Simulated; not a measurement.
YbNi2 under changes of volume

One of the cells (14.907 Å³/atom); the others are scaled copies at fixed shape and fractional positions:

```
Yb Ni
1.0
     0.00000    3.54950    3.54950
     3.54950    0.00000    3.54950
     3.54950    3.54950    0.00000
Yb Ni
2 4
Direct
  0.75000 0.75000 0.75000
  0.50000 0.50000 0.50000
  0.12500 0.62500 0.12500
  0.12500 0.12500 0.62500
  0.62500 0.12500 0.12500
  0.12500 0.12500 0.12500
```

| Item | Value |
| --- | --- |
| Program | unnamed code |
| Functional | PBEsol |
| Potentials or basis | built-in PAW |
| Cutoff | 420 eV (not typed: the program's choice for these potentials) |
| k mesh | 7 × 7 × 7 |
| Occupations | fermi-dirac, width 0.05 eV |
| Spin | collinear spin, ferromagnetic start |
| Starting moments | [1.0, 1.0, 1.0, 1.0, 1.0, 1.0] μB |

| volume (Å³/atom) | energy over the lowest point (meV/atom) | pressure (GPa) | moment (μB per cell) |
| --- | --- | --- | --- |
| 14.012 | 2.17 | 2.7 | 0.00 |
| 14.310 | 0.00 | -0.1 | 0.00 |
| 14.609 | 2.70 | -2.5 | 0.00 |
| 14.907 | ? | ? | ? |
| 15.205 | 20.60 | -6.7 | 0.22 |
| 15.503 | 34.86 | -8.4 | 0.33 |
| 15.801 | 52.11 | -9.9 | 0.43 |

Problem. What does the run at 14.907 Å³/atom give?

Solution. Energy over the lowest point 9.73 meV/atom; pressure -4.7 GPa; moment 0.00 μB per cell.

Worked out: A Birch-Murnaghan fit of order 3 (a polynomial in V^(-2/3)) to the other rows has its minimum at 14.29 Å³/atom with B0 = V·E''(V) = 127 GPa and B' = 4.8. It gives 9.74 meV/atom at 14.907 Å³/atom, against the run's 9.73, and -dE/dV = -4.9 GPa, against -4.7. A parabola through the other rows of the moment, of slope 0.26 μB per Å³/atom there, gives 0.10 μB, against the run's 0.00.

Energies are extrapolated to zero smearing.

Caveats: without U or exact exchange the f levels are misplaced, which can close gaps and shift moments and volumes; the PAW data sets come from PBE, with cores solved anew for the run's functional, which leaves a small shift of forces and pressure; the starting moments weren't kept.

Time and hardware: 7 timed runs behind this (PBEsol single point; inputs of 6 atoms) needed 13 to 16 s of wall time each (median 14 s), on 2 threads of Intel Xeon 6975P-C (Granite Rapids). Launch command: `dft run input.yaml --threads 2 --pin off --max-ram 5120MiB --backend cpu --events-out ev --progress --plain --runs-dir out`. The hosts were shared, so the times are rough. The program was a development build.
